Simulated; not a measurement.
## ZnCu: the effect of target pressure

ZnCu:

```
Zn Cu
1.0
     2.94500    0.00000    0.00000
     0.00000    2.94500    0.00000
     0.00000    0.00000    2.94500
Zn Cu
1 1
Direct
  0.50000 0.50000 0.50000
  0.00000 0.00000 0.00000
```

Alike in all runs:

```yaml
Program: an electronic-structure code
Task: relaxation of cell and atoms
Functional: PBEsol
Potentials_or_basis: all-electron LAPW, scalar-relativistic
Basis_error_allowed: 0.001 eV/atom
k_mesh: 9 × 9 × 9
Occupations: fermi-dirac, width 0.05 eV
Spin: no spin polarisation
```

Each run relaxes the cell or the atoms first.

| target pressure | relaxed volume (Å³/atom) |
| --- | --- |
| 0 GPa | 12.32 |
| 5 GPa | 11.92 |
| 10 GPa | ? |
| 20 GPa | 11.02 |
| 30 GPa | 10.59 |

Task: What does the run with target pressure 10 GPa give?

Result: Relaxed volume 11.57 Å³/atom.

Worked out: In Murnaghan's law V^(-B') rises as a straight line in P. The other rows fit best with B' = 4.4, V0 = 12.32 Å³/atom and B0 = 139 GPa, which gives 11.58 Å³/atom at 10 GPa, against the run's 11.57.

Caveats: the volume moved by over 15 % (some runs).

Time and hardware: 5 timed runs behind this (PBEsol cell relaxation; inputs of 2 atoms) needed 28 to 35 s of wall time each (median 32 s), on one thread of Arm Neoverse V1. The hosts were shared, and the program was a development build.
